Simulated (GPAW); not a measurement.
# NbTe2 (P-3m1) in GPAW: equation of state with r2SCAN

Aim: the equation of state of NbTe2 with r2SCAN.

Program: GPAW 26.7.0. These are calculated values, not measurements. Logs are shortened: lines on timing, memory, paths and dates and some standing lists are left out, and cuts for length are marked. The log counts tension as positive stress, the text compression.

## (1) The crystal as given

The structure is trigonal, space group P-3m1 (No. 164). Conventional cell: a = 3.720 Å, b = 3.720 Å, c = 7.148 Å, α = 90.00°, β = 90.00°, γ = 120.00°. Around Te (site symmetry 3m) lie 3 Nb at 2.81 Å. Around Nb (site symmetry -3m) lie 6 Te at 2.81 Å.

Measurements of this composition are mostly on another form, of space group No. 12.

## (2) Equation of state, r2SCAN

Contents of run.py:

```python
from ase import Atoms
from ase.eos import EquationOfState
from ase.io import Trajectory
from ase.units import GPa
from gpaw import GPAW, PW

atoms = Atoms(['Te', 'Te', 'Nb'],
              cell=[[3.7204640793, 0.0, 0.0],
                    [-1.8602320396, 3.2220164065, 0.0],
                    [0.0, 0.0, 7.1482664684]],
              scaled_positions=[[0.3333333333, 0.6666666667, 0.25436777],
                                [0.6666666667, 0.3333333333, 0.74563223],
                                [0.0, 0.0, 0.0]],
              pbc=True)

traj = Trajectory('eos.traj', 'w')
volumes, energies = [], []
for x in [0.94, 0.96, 0.98, 1.0, 1.02, 1.04, 1.06]:
    a = atoms.copy()
    a.set_cell(atoms.cell * x**(1 / 3), scale_atoms=True)
    calc = GPAW(mode=PW(600),
                xc='MGGA_X_R2SCAN+MGGA_C_R2SCAN',
                kpts={'size': (7, 7, 3), 'gamma': True},
                occupations={'name': 'fermi-dirac', 'width': 0.05},
                nbands=25,
                convergence={'density': 1e-05, 'energy': 1e-05},
                maxiter=150,
                txt=f'eos-{x:.2f}.txt')
    a.calc = calc
    energies.append(a.get_potential_energy(force_consistent=True))
    volumes.append(a.get_volume())
    p = -a.get_stress()[:3].mean() / GPa
    calc.write(f'eos-{x:.2f}.gpw')
    traj.write(a)
    print(f'{x:.2f} {volumes[-1]:10.4f} A^3 {energies[-1]:14.6f} eV {p:9.3f} GPa', flush=True)

v0, e0, B = EquationOfState(volumes, energies, eos='birchmurnaghan').fit()
print(f'V0 = {v0:.4f} A^3, E0 = {e0:.6f} eV, B0 = {B / GPa:.2f} GPa')
```

Potentials or basis: GPAW PAW data sets (gpaw-data 1.2.1), pw.

Run with:

```
> OMP_NUM_THREADS=1 python run.py
```

What it wrote:

```text
__  _  _
 | _ |_)|_||  |
 |__||  | ||/\| - 26.7.0

Input parameters:
  mode=PW(ecut=600.0),
  convergence={'density': 1e-05, 'energy': 1e-05},
  kpts=MonkhorstPack(size=(7, 7, 3), gamma=True),
  maxiter=150,
  nbands=25,
  occupations=Occupations(name='fermi-dirac', width=0.05),
  xc=XC(name='MGGA_X_R2SCAN+MGGA_C_R2SCAN')

Diagonalizing LCAO Hamiltonian
Converting LCAO to pw mode

            Te

        Te

       Nb

Atoms  # Å, Bohr magnetons
|   | symbol |         x |        y |        z |    initial magnetic moments |
|---|--------|-----------|----------|----------|-----------------------------|
| 0 |     Te | -0.000000 | 2.104162 | 1.781170 | ( 0.0000,  0.0000,  0.0000) |
| 1 |     Te |  1.822257 | 1.052081 | 5.221172 | ( 0.0000,  0.0000,  0.0000) |
| 2 |     Nb |  0.000000 | 0.000000 | 0.000000 | ( 0.0000,  0.0000,  0.0000) |

Unit cell  # Å
| periodic |         x |        y |        z |  lengths |     angles |
|----------|-----------|----------|----------|----------|------------|
|      yes |  3.644515 | 0.000000 | 0.000000 | 3.644515 |  90.000000 |
|      yes | -1.822257 | 3.156243 | 0.000000 | 3.644515 |  90.000000 |
|      yes |  0.000000 | 0.000000 | 7.002343 | 7.002343 | 120.000000 |

Number of symmetries: 12
Symmetry operations  # r_c * U_cc + t_c -> r_c
|    | kind |            matrix            |
|----|------|------------------------------|
|  0 |  σ   |  1, 1, 0,  0,-1, 0,  0, 0, 1 |
|  1 |  S6  |  1, 1, 0, -1, 0, 0,  0, 0,-1 |
|  2 |  E   |  1, 0, 0,  0, 1, 0,  0, 0, 1 |
|  3 |  C2  |  1, 0, 0, -1,-1, 0,  0, 0,-1 |
|  4 |  C2  |  0, 1, 0,  1, 0, 0,  0, 0,-1 |
|  5 |  C3  |  0, 1, 0, -1,-1, 0,  0, 0, 1 |
|  6 |  S6  |  0,-1, 0,  1, 1, 0,  0, 0,-1 |
|  7 |  σ   |  0,-1, 0, -1, 0, 0,  0, 0, 1 |
|  8 |  σ   | -1, 0, 0,  1, 1, 0,  0, 0, 1 |
|  9 |  i   | -1, 0, 0,  0,-1, 0,  0, 0,-1 |
| 10 |  C3  | -1,-1, 0,  1, 0, 0,  0, 0, 1 |
| 11 |  C2  | -1,-1, 0,  0, 1, 0,  0, 0,-1 |

BZ-sampling:
  Number of BZ points: 147
  Number of IBZ points: 20

  Monkhorst-Pack size: [7, 7, 3]
  Monkhorst-Pack shift: [0, 0, 0]

K-points  # in reciprocal-cell coordinates
|     |                                coordinates |     weight |
|-----|--------------------------------------------|------------|
|   0 | (  0.00000000,   0.00000000,   0.00000000) | 0.00680272 |
|   1 | (  0.00000000,   0.00000000,   0.33333333) | 0.01360544 |
|   2 | (  0.14285714,   0.00000000,  -0.33333333) | 0.04081633 |
|   3 | (  0.14285714,   0.00000000,   0.00000000) | 0.04081633 |
|   4 | (  0.14285714,   0.00000000,   0.33333333) | 0.04081633 |
|   5 | (  0.28571429,  -0.14285714,   0.00000000) | 0.04081633 |
|   6 | (  0.28571429,  -0.14285714,   0.33333333) | 0.08163265 |
|   7 | (  0.28571429,   0.00000000,  -0.33333333) | 0.04081633 |
|   8 | (  0.28571429,   0.00000000,   0.00000000) | 0.04081633 |
|   9 | (  0.28571429,   0.00000000,   0.33333333) | 0.04081633 |
| ... |                                            |            |
|  19 | (  0.42857143,   0.42857143,   0.33333333) | 0.08163265 |

Plane wave coefficients: 2716
Cutoff: 600.0 eV

Spin-components: 1 (collinear spins)
Bands:           25
Projectors:      16
Spin-degeneracy: 2
Datatype:        complex128

Parallelization:
  kpt:    1
  domain: 1
  band:   1

Density:
  Valence electrons: 25.0
  Components: 1
  Grid points: [21 21 40]
  Charge: 0.0  # |e|

Potential:
  Grid points: [21 21 40]

species:
  Te:
    name:    Tellurium
    Z:       52.0
    valence: 6
    core:    46
    charge:  0.0  # [|e|]
    compensation charges:
      type: gauss
      rc: 0.36  # [Å]
      lmax: 2
    cutoffs:
      filter: 2.09  # [Å]
      core: 3.17  # [Å]
    projectors
    | kind |    occ | energy [eV] | rcut [Å] |
    |------|--------|-------------|----------|
    |   5s |  2.000 |     -15.089 |    1.180 |
    |   5p |  4.000 |      -5.955 |    1.196 |
    |    s |        |      12.123 |    1.180 |
    |    p |        |      21.256 |    1.196 |
    |    d |        |       0.000 |    1.238 |

    Using partial waves for Te as LCAO basis

  Nb:
    name:    Niobium
    Z:       41.0
    valence: 13
    core:    28
    charge:  0.0  # [|e|]
    compensation charges:
      type: gauss
      rc: 0.40  # [Å]
      lmax: 2
    cutoffs:
      filter: 2.35  # [Å]
      core: 1.51  # [Å]
    projectors
    | kind |    occ | energy [eV] | rcut [Å] |
    |------|--------|-------------|----------|
    |   4s |  2.000 |     -58.361 |    1.323 |
    |   5s |  1.000 |      -3.980 |    1.323 |
    |   4p |  6.000 |     -34.526 |    1.323 |
    |   5p |  0.000 |      -1.111 |    1.323 |
    |   4d |  4.000 |      -3.041 |    1.244 |
    |    d |        |      24.171 |    1.244 |

    Using partial waves for Nb as LCAO basis

Reference energy: -473487.514657  # eV

eigensolver:
  PPCG
  Converge bands: occupied
  niter=2

density mixing:
  MSR1-Mixer
  Pratt-step length: 0.05
  Maximum mixing coefficient: 0.75
  Old densities: 10
  SVD Regularization: 0.005
  Good broyden scale: 1.0
  Trust region scale: 1.0
  Backstep threshold: 4.0
  History deletion threshold: 6.0
  Fourier metric: weight=20.0, sigma=0.015

occupation numbers:
  Fermi-Dirac:
    width: 0.0500  # eV

poisson solver:
  ecut: 4800.0  # eV

xc functional:
  name: MGGA_X_R2SCAN+MGGA_C_R2SCAN with 2 nearest neighbor stencil

convergence criteria:
[... 6 lines left out ...]
|iter     | |      energy | eigst |  dens |
|---------|-|-------------|-------|-------|
|iter:   1| |  -66.332276 | +0.12 |       |
|iter:   2| |  -60.418569 | -1.41 | -1.07 |
|iter:   3| |  -61.174964 | -0.78 | -1.09 |
|iter:   4| |  -60.230880 | -1.56 | -0.93 |
|iter:   5| |  -59.973321 | -2.36 | -1.29 |
|iter:   6| |  -60.005742 | -2.49 | -1.88 |
|iter:   7| |  -60.003283 | -3.74 | -2.30 |
|iter:   8| |  -60.003433 | -5.01 | -3.10 |
|iter:   9| |  -60.003442c| -6.57 | -3.75 |
|iter:  10| |  -60.003443c| -7.57c| -4.25 |
|iter:  11| |  -60.003444c| -8.06c| -4.93 |
|iter:  12| |  -60.003444c| -8.64c| -5.51c|

Converged in 12 steps
Energy contributions relative to reference atoms: (reference = -473487.514657)

Energy contributions:
  Kinetic:          10.959080
  Coulomb:         -14.006897
  Zero:             -0.295001
  External:          0.000000
  Xc:              -56.651537
  Entropy:          -0.018178
  Spinorbit:         0.000000
  ----------------------------
  Free energy:     -60.012533
  Extrapolated:    -60.003444

dipole moment: (-6.666265, -11.546310, -25.616289)  # |e|*Ang

Fermi level: 7.651
Eigenvalues  # (at kpt = [0.000, 0.000, 0.000])
| band index |      eig [eV] | occ [0-2] |
|------------|---------------|-----------|
|          0 |       -49.645 |     2.000 |
|        ... |               |           |
|          5 |        -4.443 |     2.000 |
|          6 |         1.649 |     2.000 |
|          7 |         5.086 |     2.000 |
|          8 |         5.086 |     2.000 |
|          9 |         6.814 |     2.000 |
|         10 |         7.120 |     2.000 |
[... 8 lines left out ...]
|         19 |        16.218 |     0.000 |
|         20 |        16.218 |     0.000 |
|        ... |               |           |
|         24 |        19.638 |     0.000 |

No gap
No difference between direct/indirect transitions

Stress tensor  # eV/Ang^3
|         x |         y |         z |
|-----------|-----------|-----------|
| -0.025004 |  0.000000 |  0.000000 |
|  0.000000 | -0.025004 |  0.000000 |
|  0.000000 |  0.000000 | -0.030304 |

# Writing to eos-0.94.gpw (mode='')
```

Run time: 9.6 min. Hardware: 1 thread of Arm Neoverse V2, shared host; peak memory 1.1 GiB.

What came out:

| Item | Value |
| --- | --- |
| Equilibrium volume | 28.20 Å³/atom (rough: see the caveat) |
| Bulk modulus at fixed shape and positions | 79 GPa (rough) |

Energy against volume, from the lowest point:
```
volume (Å³/atom)  energy (meV/atom)
          26.849              17.04
          27.421               5.21
          27.992               0.00
          28.563               0.68
          29.134               6.81
          29.706              17.76
          30.277              33.02
```

Caveat: the cell was scaled at fixed shape and fractional positions, which overstates the stiffness of a crystal with free parameters, most of all of layers and chains; the PAW data sets were made with another functional, which shifts forces and pressure a little.
